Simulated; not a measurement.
# Ca2CuBr2O2 (I4/mmm): a series of runs, part 2 of 2

### 4 Density of states, PBE+D4+U, spin-orbit coupling, no magnetisation (atoms moved at random, drawn with an rms of 0.15 Å)

input.yaml reads:

```yaml
crystal:
  lattice:
    - [-1.9375, 1.9375, 8.631995]
    - [1.9375, -1.9375, 8.631995]
    - [1.9375, 1.9375, -8.631995]
  atoms:
    - { symbol: Br, position_ang: [-0.202864, -0.066216, 14.271898837] }
    - { symbol: Br, position_ang: [-0.20659175, -0.08325825, 2.960912397] }
    - { symbol: Cu, position_ang: [0.1460565, 0.103543875, -0.008856427] }
    - { symbol: Ca, position_ang: [0.04836775, 0.040040375, 10.233402712] }
    - { symbol: Ca, position_ang: [0.052111, -0.042869125, 7.053859146] }
    - { symbol: O, position_ang: [1.910440875, -0.004467875, 0.045335238] }
    - { symbol: O, position_ang: [-0.15944075, 1.951593375, -0.01778191] }
hamiltonian:
  xc: pbe
  pseudopotentials: { kind: paw_fr }
  dispersion: d4
  hubbard:
    sites: [{ species: Cu, l: d, u_eff: 6.2 }]
    projectors: all-electron-atomic
magnetization:
  noncollinear: true
  spin_orbit: true
kpoints:
  mp_grid: { grid: [6, 6, 7] }
scf:
  occupations: { method: fermi_dirac, width: 0.05 }
  n_extra_bands: 17
output:
  forces: true
  stress: true
  eigenvalues: true
  dos: { projected: false, de: 0.05, nscf_kmesh: { grid: [9, 9, 11] } }
```

Potentials or basis: built-in PAW.

The run is started by

```
$ dft run input.yaml --threads 4 --pin off --max-ram 10240MiB --backend cpu --events-out ev --progress --plain --runs-dir out
```

The log of the run:

```text
Warning: RAYON_NUM_THREADS=4 ignored (pool sized by the plan → 4); use --threads N
basis.fft_grid_basis auto: the FFT boxes are laid along the combinations [[1, 0, 1], [0, 1, 1], [0, 0, 1]] of the cell's own vectors, 3.875, 3.875 and 9.056 Å long. The dense box has 27×27×64 points. Along the cell's own vectors, as sized, it would have 64×64×64, 5.62 times as many. basis.fft_grid_basis: typed keeps the cell's own vectors: state it where this run's energies or levels are differenced outside the engine with another run's, or held beside a run that keeps those vectors.
Br: projections on atomic orbitals take those of the free atom [Ar 3d10] 4s2 4p5, of charge +0.00 (hamiltonian.pseudopotentials.projection_atoms); the dataset's partial waves leave at most 2.5e-9 of an orbital's norm unspanned inside its sphere
Cu: projections on atomic orbitals take those of the free atom [Ne] 3s2 3p6 3d10 4s1, of charge +0.00 (hamiltonian.pseudopotentials.projection_atoms); the dataset's partial waves leave at most 2.0e-9 of an orbital's norm unspanned inside its sphere
Ca: projections on atomic orbitals take those of the free atom [Ne] 3s2 3p6 4s2, of charge +0.00 (hamiltonian.pseudopotentials.projection_atoms); the dataset's partial waves leave at most 1.1e-10 of an orbital's norm unspanned inside its sphere
O: projections on atomic orbitals take those of the free atom [He] 2s2 2p4, of charge +0.00 (hamiltonian.pseudopotentials.projection_atoms); the dataset's partial waves leave at most 1.5e-11 of an orbital's norm unspanned inside its sphere
scf.n_extra_bands = 17 over 65 filled bands (N_el = 65.0): the run solves 82 bands
Engine: dft, x86_64-unknown-linux-gnu
Pseudopotentials: kind: paw_fr
Pseudopotential: Br, paw_fr, valence charge 7, recommended cutoff 420 eV (normal), Br.paw#standard-fr
Pseudopotential: Cu, paw_fr, valence charge 19, recommended cutoff 420 eV (normal), Cu.paw#standard-fr
Pseudopotential: Ca, paw_fr, valence charge 10, recommended cutoff 420 eV (normal), Ca.paw#standard-fr
Pseudopotential: O, paw_fr, valence charge 6, recommended cutoff 420 eV (normal), O.paw#standard-fr
Functional definition: PBE
  parameter kappa = 0.804
  parameter beta = 0.06672455060314922
  exchange = pbe_x(kappa = kappa, mu = beta*pi^2/3)
  correlation = pbe_c(beta = beta)
non-collinear run that drives no moment, with spin-orbit: no starting moment large enough to seed its density (crystal.atoms[].spin), no starting occupations that ask for one, no magnetisation constraint and no magnetic field, so the semilocal B_xc is pinned to zero
Crystal: 7 atoms, lattice volume = 129.615 Å³
Basis set: ecut = 420 eV, 2561 PW (Γ), FFT grids on a1+a3, a2+a3, a3, exchange–correlation on 54×54×128 points (8 copies of the dense FFT grid, shifted against one another)
Bands: 82, of which v1, the nominal top of the filled ones, is band 65 counted from 1 (64 counted from 0)
Symmetry: 1 space group operations + 1 with time reversal
Magnetic group: BNS 1.2 (UNI 2), of the structure as read, at distance tolerance 5.1e-5 Å
k-points: 128 of 252 (time reversal used)
Projection manifold: j_resolved (fully-relativistic pseudo-atomic orbitals)
Non-local potential: Br, projectors of the file, l = 0: 2, l = 1: 4, l = 2: 4
Non-local potential: Cu, projectors of the file, l = 0: 3, l = 1: 4, l = 2: 6, l = 3: 2
Non-local potential: Ca, projectors of the file, l = 0: 3, l = 1: 4, l = 2: 4
[... 48 lines left out ...]
  E_kinetic    = 1476.239164
  E_local      = -12141.970915  (includes V_loc(G=0)·N_el)
  E_nonlocal   = 760.261287
  E_hartree    = 5327.744853
  E_xc         = -1043.378015
  E_vxc        = -857.172170  (∫ρ·V_xc dr)
  E_hubbard    = 0.902037  (on-site DFT+U / exact-exchange correction)
  E_vhub       = -28.165354  (the Hubbard potential's part of the band-sum identity)
  E_paw        = -8193.189146  (= ΣΔE_a)
  E_vpaw       = -681.119465  (= ΣTr[D̂ρ^β])
  E_aug_tail   = 0.005059  (compensation charges beyond the density's cutoff)
  E_ewald      = -3154.704317
  E_disp       = -1.550767  (pairwise vdW)
  E_smearing   = -0.007166  (= −TS)
  E_closure    = 0.000000  (closes the sum)
  Σ components = -16969.647925   (vs F -16969.647925, Δ=0.00e0)
--- Hubbard shell moments (per corrected site; Tr N, ν in electrons; μ in μ_B) ---
  shell 0: Tr N=9.6693  μ_S=(+0.0000, -0.0000, +0.0000)  μ_L=(+0.0000, -0.0000, +0.0000)  μ=(+0.0000, -0.0000, +0.0000)  ν=0.0081 along (-0.013, -0.009, +1.000)
--- Forces (eV/Å), atoms counted from 1 ---
  atom   1  Br     0.28626377     0.03960757    -0.07670121
  atom   2  Br     0.39044284     0.22342556     0.26625227
  atom   3  Cu    -3.34286963    -1.35466539     0.01511227
  atom   4  Ca    -0.32822907    -0.14988559    -0.36132477
  atom   5  Ca    -0.30072448     0.14334858     0.22896097
  atom   6  O      2.41089655     0.10360229    -0.08998237
  atom   7  O      0.88424500     0.99456995     0.01798553
  max |Σ_I F_I| component: 3.03e-4 eV/Å
--- Stress (GPa, compression-positive) ---
        3.865895      -0.134717       0.450254
       -0.134717       0.953644       0.015022
        0.450254       0.015022       0.202185
  P = ⅓ Tr σ = 1.6739 GPa (16.739 kbar)
--- Band table (eV; the first three rows and the last of 128) ---
  k-point 0: bands = ["-104.0102", "-104.0102", "-63.1795", "-63.1795", "-60.7116", "-60.7116", "-60.4327", "-60.4327", "-32.7240", "-32.7240", "-32.6639", "-32.6639", "-14.2379", "-14.2379", "-13.9463", "-13.9463", "-13.7397", "-13.7397", "-13.6037", "-13.6037", "-13.5478", "-13.5478", "-13.5183", "-13.5183", "-10.8057", "-10.8057", "-10.1696", "-10.1696", "-7.5214", "-7.5214", "-7.2154", "-7.2154", "1.9548", "1.9548", "2.2880", "2.2880", "2.4415", "2.4415", "2.6893", "2.6893", "2.8103", "2.8103", "2.8897", "2.8897", "2.9723", "2.9723", "3.7589", "3.7589", "4.4111", "4.4111", "4.6702", "4.6702", "4.9745", "4.9745", "5.1783", "5.1783", "5.2959", "5.2959", "5.5446", "5.5446", "5.8914", "5.8914", "6.1551", "6.1551", "6.2779", "6.2779", "10.4709", "10.4709", "10.8350", "10.8350", "11.2961", "11.2961", "11.5324", "11.5324", "11.5977", "11.5977", "12.5449", "12.5449", "12.6622", "12.6622", "12.9993", "12.9993"]
  k-point 1: bands = ["-104.0100", "-104.0100", "-63.1795", "-63.1795", "-60.7116", "-60.7116", "-60.4327", "-60.4327", "-32.7226", "-32.7226", "-32.6644", "-32.6644", "-14.2090", "-14.1970", "-13.9858", "-13.9669", "-13.7555", "-13.7436", "-13.6506", "-13.6400", "-13.5674", "-13.5637", "-13.5339", "-13.5277", "-10.6703", "-10.6671", "-10.1375", "-10.1340", "-7.4328", "-7.4323", "-7.1681", "-7.1675", "1.4620", "1.5046", "1.9522", "2.0383", "2.1513", "2.2053", "2.3085", "2.3430", "2.4707", "2.5258", "2.8361", "2.8611", "3.5376", "3.5514", "4.1200", "4.1502", "4.3955", "4.4263", "4.5747", "4.6013", "4.8486", "4.8717", "4.9435", "4.9563", "5.1947", "5.2352", "5.2503", "5.2541", "5.7065", "5.7242", "5.8326", "5.8379", "6.8156", "6.8563", "11.2497", "11.2611", "11.3823", "11.3861", "11.6058", "11.6105", "11.8518", "11.8660", "12.0710", "12.0816", "12.2450", "12.2480", "12.6514", "12.6527", "12.7298", "12.7318"]
  k-point 2: bands = ["-104.0099", "-104.0099", "-63.1796", "-63.1795", "-60.7117", "-60.7117", "-60.4327", "-60.4327", "-32.7219", "-32.7217", "-32.6618", "-32.6616", "-14.1633", "-14.1337", "-14.0547", "-14.0168", "-13.7930", "-13.7663", "-13.7293", "-13.7021", "-13.6118", "-13.6072", "-13.5454", "-13.5376", "-10.3605", "-10.3563", "-10.0574", "-10.0527", "-7.2412", "-7.2404", "-7.0882", "-7.0873", "0.7705", "0.7862", "1.2488", "1.3491", "1.7125", "1.7381", "1.7641", "1.8687", "1.9508", "1.9819", "2.7275", "2.7289", "3.8616", "3.8802", "3.9845", "4.0091", "4.1210", "4.1571", "4.4971", "4.5416", "4.6797", "4.6867", "4.8719", "4.8748", "5.2747", "5.2845", "5.5495", "5.5569", "5.6509", "5.6838", "5.7339", "5.7484", "7.8975", "7.9237", "11.5222", "11.5228", "11.8616", "11.8633", "12.0369", "12.0405", "12.3938", "12.4073", "12.4461", "12.4627", "12.6958", "12.7041", "12.7185", "12.7251", "13.0030", "13.0108"]
  k-point 127: bands = ["-104.0101", "-104.0101", "-63.1795", "-63.1795", "-60.7116", "-60.7116", "-60.4327", "-60.4327", "-32.7236", "-32.7236", "-32.6642", "-32.6641", "-14.2294", "-14.2238", "-13.9596", "-13.9499", "-13.7447", "-13.7393", "-13.6171", "-13.6129", "-13.5542", "-13.5521", "-13.5245", "-13.5214", "-10.7698", "-10.7680", "-10.1617", "-10.1598", "-7.4923", "-7.4920", "-7.2080", "-7.2077", "1.7929", "1.8256", "2.2019", "2.2582", "2.3952", "2.4356", "2.4955", "2.5357", "2.7013", "2.7635", "2.9225", "2.9562", "3.0248", "3.0528", "3.8679", "3.8866", "4.5921", "4.6082", "4.7096", "4.7541", "4.8747", "4.9555", "4.9917", "5.0059", "5.2371", "5.2626", "5.4561", "5.4647", "5.6389", "5.6541", "6.0515", "6.0587", "6.4376", "6.4704", "10.7134", "10.7155", "10.8877", "10.8916", "11.6247", "11.6297", "11.8198", "11.8365", "11.9471", "11.9633", "12.5371", "12.5401", "12.5940", "12.5965", "12.6497", "12.6527"]
Occupation matrices written to <dir>
```

It took 5.1 min on 4 threads of AMD EPYC 7R43 (Zen 3), shared host; peak memory 7.4 GiB.

Results:

| Quantity | Value |
| --- | --- |
| Free energy | -16969.6479 eV |
| Pressure | 1.7 GPa |
| Largest force | 3.607 eV/Å |
| Band gap on the k mesh | none (metal or under the smearing width) |
| Density of states at the Fermi level | 0.96 states/eV per cell |

Forces on the atoms (eV/Å):
```
Br   0.286  0.040 -0.077
Br   0.390  0.223  0.266
Cu  -3.343 -1.355  0.015
Ca  -0.328 -0.150 -0.361
Ca  -0.301  0.143  0.229
O    2.411  0.104 -0.090
O    0.884  0.995  0.018
```

Levels at points of the mesh, in eV from the Fermi level:
| k point | band 63 | band 64 | band 65 | band 66 | band 67 | band 68 |
| --- | --- | --- | --- | --- | --- | --- |
| (0.00, 0.00, 0.00) | -1.05 | -1.05 | -0.93 | -0.93 | 3.27 | 3.27 |
| (0.00, -0.50, 0.00) | -1.26 | -1.26 | -0.31 | -0.31 | 3.73 | 3.73 |
| (-0.50, 0.00, 0.00) | -1.44 | -1.44 | -0.62 | -0.62 | 3.71 | 3.71 |
| (-0.50, -0.50, 0.00) | -1.09 | -1.09 | 1.76 | 1.76 | 4.05 | 4.05 |

States per cell in windows of 1 eV (zero at the Fermi level; states under -8 eV left out):
```
from (eV)  total
     -8.0   0.00
     -7.0   2.57
     -6.0   4.95
     -5.0   4.48
     -4.0   5.59
     -3.0   6.97
     -2.0   7.43
     -1.0   1.05
      0.0   0.65
      1.0   0.30
      2.0   0.00
      3.0   1.64
      4.0   5.57
      5.0   8.36
      6.0   0.42
      7.0   0.00
```

Caveat: the run has no spin polarisation; U without spin polarisation on a metal has little footing; pairwise dispersion overbinds metals, which lowers pressure and volume.

### 5 Summary

```tsv
task	level	potentials or basis	spin	U	cell	k mesh	cutoff (eV)	smearing	points for each segment of the path	hubbard projectors	double counting	other keys	gap on the mesh (eV)	pressure (GPa)	largest force (eV/Å)
band structure	r2SCAN	SPMS NC	off	-	as given	10 × 10 × 10	1034	methfessel-paxton 0.15 eV	10	-	-	scf.mixing.preconditioner = kerker_dos	none	-0.6	0.14
ladder of functionals	BLYP	built-in PAW	off	-	as given	10 × 10 × 10	420	tetrahedron	-	-	-	-	none	4.5	0.26
density of states	PBE+D4+U	built-in PAW	SOC, no magnetisation	Cu d U = 6.2 eV	atoms moved at random, drawn with an rms of 0.15 Å	6 × 6 × 7	420	fermi-dirac 0.05 eV	-	all-electron-atomic	fll (the default)	-	none	1.7	3.61
```

Caveats: an odd number of electrons without spin polarisation forces a metal (some runs); a magnetic or distorted state may lie lower (some runs); semilocal functionals often make such compounds metallic where correlation or magnetic order opens a gap, which also shifts bond lengths (some runs); the meta-GGA runs on potentials made for a GGA (some runs); the potentials were made for another functional, which shifts forces and pressure (some runs); the PAW data sets come from PBE, with cores solved anew for the run's functional, which leaves a small shift of forces and pressure (some runs); with tetrahedron occupations forces and stress needn't match the slope of the energy (some runs).

Absolute energies hang on the potentials; compare differences alone.
